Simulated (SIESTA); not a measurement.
The system is MnRh.

```
Rh Mn
1.0
     3.04400    0.00000    0.00000
     0.00000    3.04400    0.00000
     0.00000    0.00000    3.04400
Rh Mn
1 1
Cartesian
  1.5220 1.5220 1.5220
  0.0000 0.0000 0.0000
```

| Item | Value |
| --- | --- |
| Program | SIESTA 5.4.2 |
| Task | single point |
| Functional | PBE |
| Potentials or basis | PseudoDojo 0.4 standard (PBE files) |
| Basis | DZP (energy shift 0.003 Ry; two zetas on semicore shells) |
| Grid cutoff | 800 Ry |
| Energy shift | 0.003 Ry |
| k mesh | 9 × 9 × 9 |
| Occupations | fermi-dirac, width 0.05 eV |
| Spin | collinear spin, ferromagnetic start |
| Starting moments | [0.6, 4.0] μB |

On this cell: pressure -0.8 GPa; largest force zero by symmetry; net moment 4.09 μB per cell; site moments Rh +0.35; Mn +3.74 μB; band gap on the k mesh none (metal or under the smearing width).

The same run follows on a disturbed copy (atoms moved at random, drawn with an rms of 0.05 Å):

```
CELL_PARAMETERS angstrom
3.04400 0.00000 0.00000
0.00000 3.04400 0.00000
0.00000 0.00000 3.04400
ATOMIC_POSITIONS crystal
Rh 0.51724 0.48906 0.51121
Mn 0.99562 0.98438 0.01042
```

Task: What changes?

Result: The energy (extrapolated to zero smearing) moves by +7.8 meV/atom; pressure -0.6 GPa; largest force 0.449 eV/Å; net moment 4.09 μB per cell; site moments Rh +0.35; Mn +3.74 μB; band gap on the k mesh none (metal or under the smearing width).

Forces on the atoms (eV/Å):
```
Rh  -0.440 -0.088 -0.017
Mn   0.439  0.089  0.015
```

Stress tensor (GPa, compression positive):
```
-0.82  0.13  0.02
 0.13 -0.52  0.00
 0.02  0.00 -0.49
```

Caveats: short orbitals over semicore shells can move pressures by several GPa; the basis of atomic orbitals isn't converged, which shifts pressures, moduli and gaps.

Timing: of two timed runs behind this (PBE single point; inputs of 2 atoms), the shorter took 2.4 min of wall time and the longer 2.5 min, on one thread of Arm Neoverse V1. Launch command of the longer: `siesta MnRh.fdf > MnRh.out 2>&1`. The hosts were shared with other jobs.
